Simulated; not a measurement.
## LiPb: pressure against volume per atom

Periodic Kohn-Sham DFT of a crystal at fixed atoms; pressure and stress are positive in compression; the energy is the free energy less that of spherical unpolarised free atoms; site moments are those in the method's own spheres, positive along +z. The results are calculated, by an electronic-structure code.

Cell of the first row (space group R-3m, No. 166):
```
CELL_PARAMETERS angstrom
2.44260 1.41020 2.02060
-2.44260 1.41020 2.02060
0.00000 -2.82050 2.02060
ATOMIC_POSITIONS crystal
Li 0.50000 0.50000 0.50000
Pb 0.00000 0.00000 0.00000
```

Settings of every row: method all-electron PAW; functional PBEsol; relativity scalar; k mesh 10x10x10; filling fermi-dirac; smearing width 0.03 eV; nucleus gaussian.

Atom start moment: 0 on all atoms.

Limits: no spin-orbit coupling on heavy atoms.

| row | volume per atom (Å³) | pressure (GPa) |
| --- | --- | --- |
| 1 | 20.88 | 1.306 |
| 2 | 21.325 | ? |
| 3 | 21.769 | -0.328 |
| 4 | 21.991 | -0.68 |
| 5 | 22.213 | -1.012 |
| 6 | 22.435 | -1.324 |
| 7 | 22.657 | -1.617 |
| 8 | 23.102 | -2.149 |
| 9 | 23.546 | -2.614 |

Question: what pressure should row 2 give?

Worked fit of pressure. Take u = (V_r/V)^(2/3) − 1 with V_r = 22.324 Å³ an atom, which is twice the finite (Eulerian) strain; such expansions in the strain, on which the Birch-Murnaghan equation of state is built, carry the rest volume and the bulk modulus. The shown rows have u = 0.04559, 0.01693, 0.01007, 0.00333, -0.0033, -0.00982, -0.02258, -0.03491. Least squares give pressure = −1.1702 + 46.985 × u + 160.91 × u² GPa; a straight line predicts inner rows, each left out in turn, worse (root mean square 0.083 against 0.00074 GPa). The rows lie off it by 0.000, 0.001, 0.001, 0.000, -0.001, -0.001, 0.000, 0.000. The pressure vanishes at u = 0.0231, or V = 21.57 Å³ an atom, and there the bulk modulus at fixed shape and fractions is B = −V dP/dV = (2/3)(1 + u) dP/du = 37.1 GPa. Letting shape and atoms relax would as a rule lower it, by much in layered, chain or molecular crystals. The withheld row has u = 0.03099, so the fit gives −1.1702 + 46.985 × (0.03099) + 160.91 × (0.03099)² = 0.440 GPa.

The calculation gave 0.442 GPa. The fit lies 0.002 GPa (0.051 % of the column's range) below it; its largest miss of a shown row is 0.001 GPa.

Cost: 8 timed runs behind this (inputs of 2 atoms) took 7.1 to 12 s of wall time each (median 8.5 s), on one thread of Arm Neoverse V2. Launch command: `dft run input.yaml --threads 1 --pin off --max-ram 3072MiB --backend cpu --events-out ev --progress --plain --runs-dir out`. The hosts were shared, so the times are rough. The program was a development build.
